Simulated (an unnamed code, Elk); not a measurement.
Files that Elk wrote for YP, in atomic units. All numbers below come from DFT, PBE, all-electron APW+lo, Dirac cores, scalar-relativistic bands (Elk 11.2.3 with local patches).

```xyz
2
Lattice="0.0000 2.8310 2.8310 2.8310 0.0000 2.8310 2.8310 2.8310 0.0000" Properties=species:S:1:pos:R:3 pbc="T T T"
Y     2.8310    2.8310    2.8310
P     0.0000    0.0000    0.0000
```

The cell is COD entry 1537922, as deposited and not checked against the literature; nothing was relaxed.

Sampling and basis: a Γ-centred 10×10×10 k mesh, Fermi–Dirac smearing of 0.0544 eV, R·Kmax = 8 on the mean sphere radius, lmax = 10, no spin polarisation; Elk's stock basis has no local orbital for empty d or f shells, so empty levels can lie too high; the unnamed code's LAPW agrees with Elk's plain run of this crystal in finding no gap (where the two part, Elk's levels and gaps are left out).

LINENGY.OUT

```
Species : 1 (Y), atom : 1
 APW functions :
  l = 0, energy derivative = 0 :   0.1500000000    
  l = 1, energy derivative = 0 :   0.1500000000    
  l = 2, energy derivative = 0 :   0.1500000000    
  l = 3, energy derivative = 0 :   0.1500000000    
  l = 4, energy derivative = 0 :   0.1500000000    
  l = 5, energy derivative = 0 :   0.1500000000    
  l = 6, energy derivative = 0 :   0.1500000000    
  l = 7, energy derivative = 0 :   0.1500000000    
  l = 8, energy derivative = 0 :   0.1500000000    
  l = 9, energy derivative = 0 :   0.1500000000    
  l = 10, energy derivative = 0 :   0.1500000000    
 local-orbital functions :
  l.o. = 1, l = 0, energy derivative = 0 :   0.1500000000    
  l.o. = 1, l = 0, energy derivative = 1 :   0.1500000000    
  l.o. = 2, l = 1, energy derivative = 0 :   0.1500000000    
  l.o. = 2, l = 1, energy derivative = 1 :   0.1500000000    
  l.o. = 3, l = 2, energy derivative = 0 :   0.1500000000    
  l.o. = 3, l = 2, energy derivative = 1 :   0.1500000000    
  l.o. = 4, l = 0, energy derivative = 0 :   0.1500000000    
  l.o. = 4, l = 0, energy derivative = 0 :   -1.284089261    
  l.o. = 5, l = 1, energy derivative = 0 :   0.1500000000    
  l.o. = 5, l = 1, energy derivative = 0 :  -0.5353424011    
Species : 2 (P), atom : 1
 APW functions :
  l = 0, energy derivative = 0 :   0.1500000000    
  l = 1, energy derivative = 0 :   0.1500000000    
  l = 2, energy derivative = 0 :   0.1500000000    
  l = 3, energy derivative = 0 :   0.1500000000    
  l = 4, energy derivative = 0 :   0.1500000000    
  l = 5, energy derivative = 0 :   0.1500000000    
  l = 6, energy derivative = 0 :   0.1500000000    
  l = 7, energy derivative = 0 :   0.1500000000    
  l = 8, energy derivative = 0 :   0.1500000000    
  l = 9, energy derivative = 0 :   0.1500000000    
  l = 10, energy derivative = 0 :   0.1500000000    
 local-orbital functions :
  l.o. = 1, l = 0, energy derivative = 0 :   0.1500000000    
  l.o. = 1, l = 0, energy derivative = 1 :   0.1500000000    
  l.o. = 2, l = 1, energy derivative = 0 :   0.1500000000    
  l.o. = 2, l = 1, energy derivative = 1 :   0.1500000000    
  l.o. = 3, l = 0, energy derivative = 0 :   0.1500000000    
  l.o. = 3, l = 0, energy derivative = 0 :   0.2307610453
```

EVALCORE.OUT

```
Species :    1 (Y), atom :    1
 n =  1, l =  0, k =  1 :   -619.1304537    
 n =  2, l =  0, k =  1 :   -84.41721267    
 n =  2, l =  1, k =  1 :   -77.01524403    
 n =  2, l =  1, k =  2 :   -74.19462259    
 n =  3, l =  0, k =  1 :   -13.07284997    
 n =  3, l =  1, k =  1 :   -10.35044794    
 n =  3, l =  1, k =  2 :   -9.909569807    
 n =  3, l =  2, k =  2 :   -5.120803976    
 n =  3, l =  2, k =  3 :   -5.041973226    
Species :    2 (P), atom :    1
 n =  1, l =  0, k =  1 :   -76.05902942    
 n =  2, l =  0, k =  1 :   -5.877256495    
 n =  2, l =  1, k =  1 :   -4.079600133    
 n =  2, l =  1, k =  2 :   -4.045956469
```

(1) The reference level, the Fermi level, lies at 0.25796 Ha. How far below it, in eV, is the 2p1/2 level of the first atom?

Results:

(1) 2102.7 eV.

Wall times with 2 atoms in the input: unnamed code, 12 s on one thread (processor not recorded). Some hosts were shared, so the times are rough. The unnamed code was a development build.
